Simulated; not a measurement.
**Varying the input for NbRu**

All trials start from this input:

```yaml
crystal:
  lattice:
    - [2.328933252, -1.637125, 0.0]
    - [2.328933252, 1.637125, 0.0]
    - [-0.0144865691, 0.0, 4.2370870204]
  atoms:
    - { symbol: Nb, position: [0.0, 0.0, 0.0] }
    - { symbol: Ru, position: [0.5, 0.5, 0.5] }
basis:
  ecutwfc: 420
kpoints:
  mp_grid: { grid: [6, 6, 4] }
hamiltonian:
  xc: pbe
scf:
  occupations: { method: gaussian, width: 0.1 }
output:
  forces: true
  stress: true
  eigenvalues: true
```

Command:

```bash
dft run input.yaml --threads 1 --pin off --max-ram 1331MiB --backend cpu --events-out ev --progress --plain --runs-dir out
```

The run converges in 6 SCF iterations on 47 irreducible k-points: pressure -2.11 GPa, no gap.

These settings were drawn at random to show what each does; none of the numbers is a converged property of the crystal. Each trial's input is given as a difference from the reference's; energies are extrapolated to zero smearing where there is one, and pressure is positive in compression.

Question: Trial 1:

```diff
 kpoints:
-  mp_grid: { grid: [6, 6, 4] }
+  mp_grid: { grid: [2, 2, 1], shift: [0.5, 0.5, 0.5] }
+  band_path: { path: [VBM, CBM], npoints: 5 }
 scf:
-  occupations: { method: gaussian, width: 0.1 }
+  occupations: { method: tetrahedron }
+magnetization:
+  spin_polarized: true
+  initial_magnetization: 5.0
```

What does the program give?

Answer: The run converges in 21 SCF iterations on 2 irreducible k-points: energy 647 meV per atom above the reference, pressure 8.23 GPa, no gap, cell moment 0.00 μB. It warns that the printed bands weren't solved further after the SCF; that the count of filled bands differs between k-points; that the starting moments were lost; that the state wasn't tested for a lower one; that forces and stress under tetrahedra may miss the energy's slope.

Question: Trial 2 (volume scaled):

```diff
 crystal:
   lattice:
-    - [2.328933252, -1.637125, 0.0]
-    - [2.328933252, 1.637125, 0.0]
-    - [-0.0144865691, 0.0, 4.2370870204]
+    - [2.3443571005, -1.6479672034, 0.0]
+    - [2.3443571005, 1.6479672034, 0.0]
+    - [-0.0145825094, 0.0, 4.2651480171]
 basis:
+  ecutrho_ratio: 4
 hamiltonian:
-  xc: pbe
+  xc: lda
 scf:
-  occupations: { method: gaussian, width: 0.1 }
+  occupations: { method: fermi_dirac, width: 0.001 }
+  max_iter: 80
+  convergence: { dr2_threshold: "1e-11 eV" }
 output:
+  populations: true
```

What happens?

Answer: The run converges in 14 SCF iterations on 47 irreducible k-points: pressure -18.15 GPa, no gap.

Question: Trial 3 (volume scaled):

```diff
 crystal:
   lattice:
-    - [2.328933252, -1.637125, 0.0]
-    - [2.328933252, 1.637125, 0.0]
-    - [-0.0144865691, 0.0, 4.2370870204]
+    - [2.3443571005, -1.6479672034, 0.0]
+    - [2.3443571005, 1.6479672034, 0.0]
+    - [-0.0145825094, 0.0, 4.2651480171]
 basis:
-  ecutwfc: 420
+  ecutwfc: "16 Ha"
 scf:
-  occupations: { method: gaussian, width: 0.1 }
+  occupations: { method: fermi_dirac, width: "100 K" }
```

What does the program give?

Answer: The run converges in 7 SCF iterations on 47 irreducible k-points: energy 9.34 meV per atom above the reference, pressure -6.41 GPa, no gap.

Question: Trial 4:

```diff
 basis:
-  ecutwfc: 420
+  ecutwfc: "38 Ry"
 scf:
-  occupations: { method: gaussian, width: 0.1 }
+  occupations: { method: tetrahedron_uncorrected }
+  eigensolver: { real_solve: false }
+  max_iter: 94
```

How does this run end?

Answer: The run converges in 7 SCF iterations on 47 irreducible k-points: energy 79.3 meV per atom above the reference, pressure -0.95 GPa, no gap. It warns that the printed bands weren't solved further after the SCF.

Question: Trial 5:

```diff
 output:
+  efg: {}
```

What does the program give?

Answer: The run converges in 6 SCF iterations on 47 irreducible k-points: the reference's energy to 0.01 meV per atom, pressure -2.11 GPa, no gap. It warns that field gradients leave spin–orbit coupling out.

Question: Trial 6:

```diff
 basis:
-  ecutwfc: 420
+  ecutwfc: 500
 kpoints:
-  mp_grid: { grid: [6, 6, 4] }
+  mp_grid: { kspacing: 0.93 }
 hamiltonian:
-  xc: pbe
+  xc: r2scan
 scf:
-  occupations: { method: gaussian, width: 0.1 }
+  occupations: { method: fermi_dirac, width: 0.023 }
+  convergence: { dr2_threshold: "1e-4 eV" }
```

What happens?

Answer: The run converges in 8 SCF iterations on 8 irreducible k-points: pressure -3.63 GPa, no gap. It warns that the SCF threshold is loose for the forces; that the SCF threshold is loose for the stress.

Question: Trial 7:

```diff
 basis:
-  ecutwfc: 420
+  ecutwfc: "9 Ha"
 scf:
-  occupations: { method: gaussian, width: 0.1 }
+  occupations: { method: tetrahedron, width: 0.05 }
+  max_iter: 54
```

What does the program give?

Answer: The run converges in 8 SCF iterations on 47 irreducible k-points: energy 1.07 eV per atom above the reference, pressure -0.15 GPa (unreliable at so low a cutoff), no gap. It warns that the printed bands weren't solved further after the SCF; that the cutoff lies under the recommended one, 420 eV for these potentials; that the smearing width isn't read; that forces and stress under tetrahedra may miss the energy's slope.

Question: Trial 8:

```diff
 basis:
+  xc_grid: 1
 kpoints:
-  mp_grid: { grid: [6, 6, 4] }
+  mp_grid: { grid: [1, 2, 1], shift: [0.5, 0.5, 0] }
 scf:
-  occupations: { method: gaussian, width: 0.1 }
+  occupations: { method: methfessel_paxton, width: 0.0034 }
+  n_extra_bands: 30
+  max_iter: 100
 output:
+  populations: true
```

What happens?

Answer: The run converges in 72 SCF iterations on 1 irreducible k-point: energy 267 meV per atom above the reference, pressure -18.18 GPa, no gap. It warns that the mesh lowers the symmetry.

Wall-clock times with 2 atoms in the input: PBE single point (7 runs), 1.5 to 37 s each; r2SCAN single point, 4 s; LDA single point, 4.5 s. They ran on one thread (processor not recorded). The times give a sense of scale, and aren't a controlled comparison. The program was a development build.
